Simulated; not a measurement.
Crystal: GaP.

```
CELL_PARAMETERS angstrom
3.84172 0.00000 0.00000
-1.92086 3.32703 0.00000
0.00000 0.00000 6.33293
ATOMIC_POSITIONS crystal
Ga 0.33333 0.66667 0.00005
Ga 0.66667 0.33333 0.50005
P 0.33333 0.66667 0.37395
P 0.66667 0.33333 0.87395
```

Measurements of this composition are mostly on another form, of space group No. 216.

```yaml
Program: an electronic-structure code
Task: single point
Functional: PBE
Potentials_or_basis: all-electron LAPW, scalar-relativistic
Cutoff: 279 eV (chosen from the basis error)
Basis_error_allowed: 0.001 eV/atom
k_mesh: 8 × 8 × 4
Occupations: fermi-dirac, width 0.05 eV
Spin: no spin polarisation
```

On this cell: pressure 2.5 GPa; largest force under 0.003 eV/Å; band gap on the k mesh 1.37 eV, direct.

The same run follows on a disturbed copy (atoms moved at random, drawn with an rms of 0.05 Å):

```
Ga P
1.0
     3.84172    0.00000    0.00000
    -1.92086    3.32703    0.00000
     0.00000    0.00000    6.33293
Ga P
2 2
Cartesian
  0.0128 2.2780 0.0457
  1.9542 1.1172 3.1380
  0.0248 2.2174 2.3554
  1.9423 1.1020 5.5350
```

Problem. What changes?

Solution. The energy moves by +11.6 meV/atom; pressure 2.6 GPa; largest force 0.949 eV/Å; band gap on the k mesh 1.25 eV, direct.

Forces on the atoms (eV/Å):
```
Ga   0.062 -0.650 -0.688
Ga  -0.086 -0.114  0.380
P    0.079  0.114  0.361
P   -0.055  0.651 -0.053
```

Stress tensor (GPa, compression positive):
```
 1.66  0.19 -0.01
 0.19  3.05 -0.87
-0.01 -0.87  3.18
```

A k mesh can miss the band edges.

Time and hardware: of two timed runs behind this (PBE single point; inputs of 4 atoms), the shorter needed 39 s of wall time and the longer 3 min, on 2 threads of Intel Xeon at 2.5 GHz (Skylake/Cascade Lake). Launch command: `dft run input.yaml --threads 2 --pin off --max-ram 6144MiB --backend cpu --events-out ev --progress --plain --runs-dir out`. The hosts were shared, and the program was a development build.
